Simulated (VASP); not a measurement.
Wanted: the native input for a VASP 6.6.1 run.

```
Task                   : electric field gradients
Functional             : PBEsol
Potentials or basis    : VASP PAW PBE potentials, release 64 (B, H)
Cutoff                 : 520 eV
k mesh                 : 7 × 7 × 7
Occupations            : fermi-dirac, width 0.05 eV
Spin                   : no spin polarisation
Dipole correction      : no
Further INCAR settings : ALGO = Fast; EDIFF = 1e-08; NBANDS = 25
```

The structure of B5H9 lies in POSCAR:

```
B5H9
1.0
   -3.6229682900      3.6229682900      2.6550364400
    3.6229682900     -3.6229682900      2.6550364400
    3.6229682900      3.6229682900     -2.6550364400
B H
5 9
Direct
    0.2303706200      0.2303706200      0.0000000000
    0.1933508700      0.0189337500      0.1744171200
    0.8445166300      0.0189337500      0.8255828800
    0.0189337500      0.1933508700      0.1744171200
    0.0189337500      0.8445166300      0.8255828800
    0.4531173700      0.4531173700      0.0000000000
    0.3811923600      0.0446660000      0.3365263600
    0.7081396400      0.0446660000      0.6634736400
    0.0446660000      0.3811923600      0.3365263600
    0.0446660000      0.7081396400      0.6634736400
    0.9812044700      0.7183520300      0.0000000000
    0.7183520300      0.9812044700      0.0000000000
    0.7183520300      0.7183520300      0.7371475600
    0.9812044700      0.9812044700      0.2628524400
```

The cell comes from a database or a generator and needn't be the stable form of this composition.

These files were run (other wordings do the same):

INCAR

```
SYSTEM = B5H9
PREC = Accurate ; ENCUT = 520
EDIFF = 1E-8 ; ISMEAR = -1
SIGMA = 0.05 ; LREAL = .FALSE.
LASPH = .TRUE. ; NELM = 100
ALGO = Fast ; ISIF = 2
LWAVE = .FALSE. ; LCHARG = .FALSE.
GGA = PS ; LEFG = .TRUE.
NBANDS = 25
```

KPOINTS

```
regular mesh
0
G
  7 7 7
  0 0 0
```

Potentials or basis: VASP PAW PBE potentials, release 64 (B, H).

Launch:

```console
$ cat potpaw_PBE.64/B/POTCAR potpaw_PBE.64/H/POTCAR > POTCAR
$ mpirun -np 1 vasp_std > vasp.out
```

It gave:

```json
{
  "Pressure": "0.8 GPa",
  "Largest force": "0.431 eV/Å",
  "Band gap on the k mesh": "5.65 eV, indirect (least direct gap 5.84 eV)"
}
```

Caveat: the PAW data sets were made with another functional, which shifts forces and pressure a little; an odd mesh through Γ misses points on the zone boundary, where band edges often lie.

It took 2.5 min on 1 thread of Intel(R) Xeon(R) 6975P-C (Granite Rapids), on a shared host, peak memory 0.36 GiB.
